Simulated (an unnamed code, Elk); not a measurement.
**Do Elk and the unnamed code agree on Na (P6_3/mmc)?**

```
CELL_PARAMETERS angstrom
3.76700 0.00000 0.00000
-1.88350 3.26232 0.00000
0.00000 0.00000 6.15400
ATOMIC_POSITIONS crystal
Na 0.33333 0.66667 0.25000
Na 0.66667 0.33333 0.75000
```

Cell and positions are as listed in the database, not relaxed. Both programs use PBEsol, scalar-relativistic bands, a 8×8×6 mesh for the density and a 16×16×8 mesh for the levels. Elk 11.2.3 with local patches: APW+lo, RKmax 7.5, extra and conduction local orbitals on the fine mesh. The unnamed code: LAPW with a basis error target of 1 meV/atom.

Question: How do the interband spectra along x compare, as means of ε₂ over windows of 3 eV (independent particles; Gaussian lines of σ = 0.15 eV in the unnamed code, Lorentzian lines of half width 0.11 eV in Elk)?

Answer: 

```json
{"window (eV)": "3 to 6", "Elk": "0.03", "unnamed code": "0.03", "unnamed code/Elk": "–"}
{"window (eV)": "6 to 9", "Elk": "0.01", "unnamed code": "0.01", "unnamed code/Elk": "–"}
{"window (eV)": "9 to 12", "Elk": "0.01", "unnamed code": "0.01", "unnamed code/Elk": "–"}
{"window (eV)": "12 to 15", "Elk": "0.01", "unnamed code": "0.01", "unnamed code/Elk": "–"}
{"window (eV)": "15 to 18", "Elk": "0.01", "unnamed code": "0.01", "unnamed code/Elk": "–"}
```

Lorentzian tails move some weight between windows, most of all next to a gap or a strong peak.

Question: And the Drude plasma energy along x?

Answer: Elk's sum at the mesh points (smearing 0.11 eV) gives 5.79 eV, the unnamed code's at the mesh points (smearing 0.027 eV) 6.00 eV, and a sum over the unnamed code's slopes with each state quadratic over its cell 5.97 eV. Sums at mesh points hang on mesh and smearing, so their spread is mostly sampling and not basis.

Keep in mind: these sums move with the mesh, by several per cent and more for small sheets.

Wall times with 2 atoms in the input: PBEsol band structure in the unnamed code, 56 s, on one thread of Arm Neoverse V1. The hosts were shared, so the times are rough. The unnamed code was a development build.
